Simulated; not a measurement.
**Ca2BN2Cl: ¹¹B NMR of the central transition**

Cell: a Materials Project structure (computed, not necessarily an observed phase), taken as it stands.

Space group Pnma (No. 62); a = 11.7307, b = 3.9204, c = 9.0446 Å.

```csv
site,Wyckoff,site symmetry,x,y,z
Ca1,4c,.m.,0.5902,0.2500,0.8916
Ca5,4c,.m.,0.8297,0.7500,0.9493
B,4c,.m.,0.1655,0.7500,0.3182
N13,4c,.m.,0.7129,0.7500,0.3165
N16,4c,.m.,0.1224,0.7500,0.4572
Cl,4c,.m.,0.0612,0.7500,0.8474
```

One atom of each set is listed.

Level of theory: DFT, r2SCAN, plane waves and PAW, scalar-relativistic, 500 eV cutoff, Γ-centred 3×7×3 k-points, Fermi–Dirac smearing 0.02 eV.

¹¹B has I = 3/2 and Q = 40.59 mb (Pyykkö 2018); at 7.05 T its Larmor frequency is ν₀ = 96.3 MHz. Only the quadrupole interaction is simulated: positions count from each site's isotropic chemical shift, and J coupling is left out, as are shift anisotropy and dipolar coupling, which fast spinning averages.

Q: Simulate the second-order pattern (fast magic-angle spinning, Gaussian broadening 0.3 kHz) of site B (2 N at 1.34–1.35 Å, angle 177°; also 4 Ca at 2.85–3.11 Å).

A: The calculation gives C_Q = -3.51 MHz and η = 0.03, so ν_Q = 1.76 MHz and the centre of gravity lies at -33.3 ppm (-3.21 kHz).

offset (kHz), height and a bar:
```
   -8.361          0 
   -8.163          1 
   -7.965          3 #
   -7.766          5 #
   -7.568          5 #
   -7.370          5 ##
   -7.171          5 ##
   -6.973          5 ##
   -6.775          5 ##
   -6.576          6 ##
   -6.378          6 ##
   -6.180          6 ##
   -5.981          6 ##
   -5.783          6 ##
   -5.585          6 ##
   -5.386          7 ##
   -5.188         25 ########
   -4.990         71 #####################
   -4.791         73 ######################
   -4.593         54 ################
   -4.395         45 ##############
   -4.196         41 ############
   -3.998         39 ############
   -3.800         37 ###########
   -3.602         36 ###########
   -3.403         36 ###########
   -3.205         36 ###########
   -3.007         36 ###########
   -2.808         37 ###########
   -2.610         38 ###########
   -2.412         40 ############
   -2.213         42 #############
   -2.015         46 ##############
   -1.817         51 ###############
   -1.618         61 ##################
   -1.420         84 #########################
   -1.222        100 ##############################
   -1.023         44 #############
   -0.825          4 #
   -0.627          0
```

At B V_zz points along the line of its two bonds (within 1°).

The largest force is 0.3 eV/Å, so the atoms aren't at the calculated equilibrium and relaxing them would move these values.

Run time: the run behind this (24 atoms in its input) took 78 s on one thread of Intel Xeon 6975P-C (Granite Rapids). Command: `dft run input.yaml --threads 1 --pin off --max-ram 2560MiB --backend cpu --events-out ev --progress --plain --runs-dir out`. The host was shared with other jobs. The program was a development build.
